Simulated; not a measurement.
A relaxation computed with an electronic-structure code, from input to last step.

```yaml
crystal:
  lattice:
    - [3.9642126763, 0.0, 0.0]
    - [-1.9821063381, 3.4331088837, 0.0]
    - [0.0, 0.0, 7.3202005933]
  atoms:
    - { symbol: Pt, position: [0.3333333333, 0.6666666667, 0.25] }
    - { symbol: Pt, position: [0.6666666667, 0.3333333333, 0.75] }
    - { symbol: Pb, position: [0.0, 0.0, 0.0] }
    - { symbol: Pb, position: [0.0, 0.0, 0.5] }
basis:
  ecutwfc: 420
kpoints:
  mp_grid: { grid: [12, 12, 6] }
hamiltonian:
  xc: pbe
scf:
  occupations: { method: gaussian, width: 0.1 }
output:
  forces: true
  stress: true
  eigenvalues: true
relax:
  adjacent_minimum: "off"
  f_tol: 0.01
  max_steps: 30
  cell: { stress_tol: 0.1, fix: [volume] }
```

```bash
dft run input.yaml --threads 1 --pin off --max-ram 2560MiB --backend cpu --events-out ev --progress --plain --runs-dir out
```

Method: DFT PBE, scalar-relativistic, plane waves, PAW.

The volume is held at 1.06 times that of the relaxed cell.

Of 4 frames 3 are shown, positions in Å and forces in eV/Å; the SCF threshold varies from step to step. Steps run on the plane waves of an earlier cell, with a Pulay correction in the pressure. The basis is chosen afresh for the last frame, the zero of the energies, and at times for earlier ones too; energy and pressure step there, also at an unchanged geometry.

```xyz
4
Lattice="3.9642 0.0000 0.0000 -1.9821 3.4331 0.0000 0.0000 0.0000 7.3202" Properties=species:S:1:pos:R:3:forces:R:3 pbc="T T T" step=1 free_energy_over_end_meV_per_atom=0.42 pressure_GPa=-3.78
Pt    0.0000    2.2887    1.8300    0.0000    0.0000    0.0000
Pt    1.9821    1.1444    5.4901    0.0000    0.0000    0.0000
Pb    0.0000    0.0000    0.0000    0.0000    0.0000    0.0000
Pb    0.0000    0.0000    3.6601    0.0000    0.0000    0.0000
4
Lattice="3.9789 0.0000 0.0000 -1.9894 3.4458 0.0000 0.0000 0.0000 7.2664" Properties=species:S:1:pos:R:3:forces:R:3 pbc="T T T" step=2 free_energy_over_end_meV_per_atom=0.03 pressure_GPa=-3.65
Pt    0.0000    2.2972    1.8166    0.0000    0.0000    0.0000
Pt    1.9894    1.1486    5.4498    0.0000    0.0000    0.0000
Pb    0.0000    0.0000    0.0000    0.0000    0.0000    0.0000
Pb    0.0000    0.0000    3.6332    0.0000    0.0000    0.0000
4
Lattice="3.9855 0.0000 0.0000 -1.9927 3.4515 0.0000 0.0000 0.0000 7.2423" Properties=species:S:1:pos:R:3:forces:R:3 pbc="T T T" step=4 free_energy_over_end_meV_per_atom=0.00 pressure_GPa=-3.60
Pt    0.0000    2.3010    1.8106    0.0000    0.0000    0.0000
Pt    1.9927    1.1505    5.4317    0.0000    0.0000    0.0000
Pb    0.0000    0.0000    0.0000    0.0000    0.0000    0.0000
Pb    0.0000    0.0000    3.6211    0.0000    0.0000    0.0000
```

Time: 45 s on 1 thread of Intel(R) Xeon(R) Platinum 8488C (Sapphire Rapids), with other jobs on the host, peak memory 0.61 GiB.

Spin–orbit coupling is left out, which can shift energies with elements as heavy as these.